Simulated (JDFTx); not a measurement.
Crystal: NbC (Niobocarbide).

```
CELL_PARAMETERS angstrom
0.00000 2.23455 2.23455
2.23455 0.00000 2.23455
2.23455 2.23455 0.00000
ATOMIC_POSITIONS crystal
Nb 0.00000 0.00000 0.00000
C 0.50000 0.50000 0.50000
```

* Program: JDFTx 1.7.0 (patched build)
* Task: single point
* Functional: PBE
* Potentials or basis: PseudoDojo-SR-PBE-0.5-standard with smoothed tails
* Cutoff: 1116 eV
* Density cutoff: 8925 eV
* k mesh: 10 × 10 × 10
* Occupations: fermi-dirac, width 0.05 eV
* Spin: no spin polarisation

On this cell: pressure 3.3 GPa; largest force zero by symmetry; band gap on the k mesh none (metal or under the smearing width).

The same run follows on a disturbed copy (atoms moved at random, drawn with an rms of 0.05 Å):

```
CELL_PARAMETERS angstrom
0.00000 2.23455 2.23455
2.23455 0.00000 2.23455
2.23455 2.23455 0.00000
ATOMIC_POSITIONS crystal
Nb 0.99574 0.00033 0.00776
C 0.50918 0.51646 0.48787
```

What does the disturbed cell give?

The energy (extrapolated to zero smearing) moves by +13.1 meV/atom; pressure 4.0 GPa; largest force 0.774 eV/Å; band gap on the k mesh none (metal or under the smearing width).

Forces on the atoms (eV/Å):
```
Nb  -0.092 -0.159  0.752
C    0.092  0.159 -0.752
```

Stress tensor (GPa, compression positive):
```
 3.36 -0.01  0.00
-0.01  3.42  0.00
 0.00  0.00  5.15
```

Of two timed runs behind this (PBE single point; inputs of 2 atoms), the shorter took 51 s of wall time and the longer 9.6 min, on one thread of AMD EPYC 7R43 (Zen 3). Launch command: `jdftx -c 1 -i NbC.in -o NbC.out`. The hosts were shared, so the times are rough.
